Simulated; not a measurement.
Input and command of a calculation (plane waves; scalar-relativistic PAW potentials unless the input names others):

```yaml
crystal:
  lattice:
    - [0.0, 2.8338, 2.8338]
    - [2.8338, 0.0, 2.8338]
    - [2.8338, 2.8338, 0.0]
  atoms:
    - { symbol: Zn, position: [0.0, 0.0, 0.0] }
    - { symbol: Se, position: [0.6499611829, 0.7367915873, 0.7852177288] }
basis:
  ecutwfc: 420
kpoints:
  mp_grid: { grid: [8, 8, 8] }
hamiltonian:
  xc: pbesol
scf:
  occupations: { method: gaussian, width: 0.02 }
  max_iter: 2
output:
  forces: true
  eigenvalues: true
  stress: true
```

```bash
dft run input.yaml --threads 1 --pin off --max-ram 1331MiB --backend cpu --events-out ev --progress --plain --runs-dir out
```

Abridged log:
```
Basis set: ecut = 420 eV, 893 PW (Γ), exchange–correlation on 54×54×54 points (8 copies of the dense FFT grid, shifted against one another)
Bands: 18, of which v1, the nominal top of the filled ones, is band 14 counted from 1 (13 counted from 0)
Symmetry: 1 space group operations
k-points: 260 of 512 (time reversal used)
SCF iter   1: F=—  HF=-8705.967393 eV  |F-HF|=—  |Δ(HF+E_count)|=         —  Δρ=3.78e-3  dr2=7.10e-3  ethr=1.77e-3  ⟨swp⟩=4.0  Hψ=50497  notcnv=0
SCF iter   2: F=—  HF=-8705.965177 eV  |F-HF|=—  |Δ(HF+E_count)|=   2.22e-3  Δρ=1.16e-3  dr2=3.18e-4  ethr=2.54e-5  ⟨swp⟩=3.5  Hψ=30291  notcnv=0
```

Q: What should be changed?

A: The fault is too few SCF iterations (scf.max_iter: not typed → 2, the first being the value of the sound run). Setting it back cures it. The log, from which this was withheld above, says: «Error: did not converge after 2 iterations: onsite_residual = 4.06e-4 (threshold 1.00e-7), under the density mixer `msr1`, which `scf.mixing.algorithm: auto` chose by the deck's other keys (type `scf.mixing.algorithm: msr1` to keep it); raise `scf.max_iter`, which need not help a stalled SCF, or adjust the mixing (`scf.mixing`) or, under a smearing, its width (`scf.occupations.width` …» The run stopped without converging. A reference run from the same start on usual settings converged with pressure 3.52 GPa, largest force 3.302 eV/Å, gap on the mesh 1.04 eV.

Run times: of two timed runs behind this (inputs of 2 atoms; 1 unconverged or failed), the shorter lasted 19 s of wall time and the longer 20 s, on one thread (processor not recorded). The program was a development build.
